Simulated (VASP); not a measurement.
Runs of VASP 6.6.1 on InP. It takes space group F-43m (No. 216, cubic). The conventional cell has a = 5.861 Å, b = 5.861 Å, c = 5.861 Å, α = 90.00°, β = 90.00°, γ = 90.00°. In (site symmetry -43m) has 4 P at 2.54 Å as nearest neighbours. P (site symmetry -43m) is surrounded by 4 In at 2.54 Å. 

| task | level | potentials or basis | cell | k mesh | smearing | grid for exact exchange (PRECFOCK) | exchange at q = 0 | further INCAR settings | mesh quality | gap on the mesh (eV) | pressure (GPa) |
| --- | --- | --- | --- | --- | --- | --- | --- | --- | --- | --- | --- |
| density of states | B3LYP+MBD | VASP PAW PBE potentials, release 64 (In_d, P) | cell strained at random at fixed volume | 4 × 4 × 4 | tetrahedron | Fast | truncated | ALGO = Normal; EDIFF = 1e-06 | coarse | 1.75 | -0.4 |
| dielectric tensor | PBE+dDsC | VASP PAW PBE potentials, release 54 (In_d, P) | as given | 8 × 8 × 8 | tetrahedron | - | - | ALGO = Normal; EDIFF = 1e-08 | not flagged | (a) | - |
| band structure | SCAN+rVV10 | VASP PAW PBE potentials, release 64 (In_d, P) | as given | 8 × 8 × 8 | gaussian 0.1 eV | - | - | ALGO = Normal; EDIFF = 1e-06 | not flagged | (b) | 0.4 |
| single point | RPBE | VASP PAW PBE potentials, release 64 (In_d, P) | as given | 8 × 8 × 8 | gaussian 0.05 eV | - | - | ALGO = Normal; EDIFF = 1e-06 | not flagged | 0.84 | 5.1 |
| single point | RPBE | VASP PAW PBE potentials, release 64 (In_d, P) | as given | 8 × 8 × 8 | gaussian 0.05 eV | - | - | ALGO = Fast; EDIFF = 1.00e-06 | not flagged | 0.84 | 5.0 |

Alike in all rows: no spin polarisation; cutoff (eV) 520.

**Question.** Estimate the missing entries.

**Answer.** (a) 0.71; (b) 1.04.

Caveats: some runs use coarse meshes; spin-orbit coupling is left out, which moves the levels of the heavy elements; the PAW data sets were made with another functional, which shifts forces and pressure a little (some runs).

A k mesh can miss the band edges, and the runs leave out spin-orbit coupling on In.

Run times: 5 timed runs behind this (inputs of 2 atoms) needed 19 s to 14 min of wall time each (median 6.1 min), on one MPI rank of Intel Xeon Platinum 8259CL (Skylake/Cascade Lake). Launch command of the longest: `mpirun -np 1 vasp_std > vasp.out`. The hosts were shared with other jobs, which can slow a run.
